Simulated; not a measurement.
A crystal relaxed with r2SCAN in a PAW code has space group P3m1 (No. 156) and a = 6.478 Å, c = 5.199 Å.

| atom | site | x | y | z |
| --- | --- | --- | --- | --- |
| Mg | 1c | 0.6667 | 0.3333 | 0.4999 |
| Zn | 3d | 0.1659 | 0.3319 | 0.4978 |
| Zn | 3d | 0.8335 | 0.1665 | 0.0003 |
| Zn | 1b | 0.3333 | 0.6667 | 0.9986 |
| Xx | 1c | 0.6667 | 0.3333 | 0.8790 |
| Xx | 1b | 0.3333 | 0.6667 | 0.3797 |
| Xx | 3d | 0.6668 | 0.8334 | 0.8794 |
| Xx | 3d | 0.8325 | 0.1675 | 0.3807 |

The r2SCAN gap is direct at Γ: 1.54 eV. HSE06 gives a direct gap of 2.82 eV at Γ. PBE gives a direct gap of 1.10 eV at Γ. Meshes: r2SCAN 6×6×6, HSE06 6×6×4, PBE 6×6×6. r2SCAN's ε∞ is 4.0 along x and y, 4.1 along z.

**Question.** Which element is Xx?
A. Te
B. O
C. Se
D. S

**Answer.** B. Xx is O: a 16-atom cell of MgZn7O8 (P3m1) from a materials database. Mg is surrounded by 4 O at 1.96–1.97 Å; Zn is surrounded by 4 O at 1.97–1.98 Å; O is surrounded by 1 Mg at 1.97 Å and 3 Zn at 1.97 Å; O is surrounded by 4 Zn at 1.98 Å; O is surrounded by 4 Zn at 1.97–1.98 Å; O is surrounded by 1 Mg at 1.96 Å and 3 Zn at 1.97–1.98 Å.

The values are computed, spin-unpolarised, and not measurements.

The meshes of the hybrids are coarse, so their gaps aren't converged to the digits shown.

For a response run the program warns that the ground state's bands aren't all converged, so ε∞ carries an extra error.

Time and hardware: 7 timed runs behind this (inputs of 16 atoms) took 12 s to 6.2 min of wall time each (median 28 s), on one NVIDIA H100 GPU, with 2 threads of AMD EPYC 7R13 (Zen 3). For example: r2SCAN single point, 12 s; r2SCAN relaxation, 15 s; PBE band structure, 16 s; PBE relaxation, 28 s; HSE06 single point, 4.8 min. Each time covers all that its run computed. The hosts were shared, and the program was a development build.
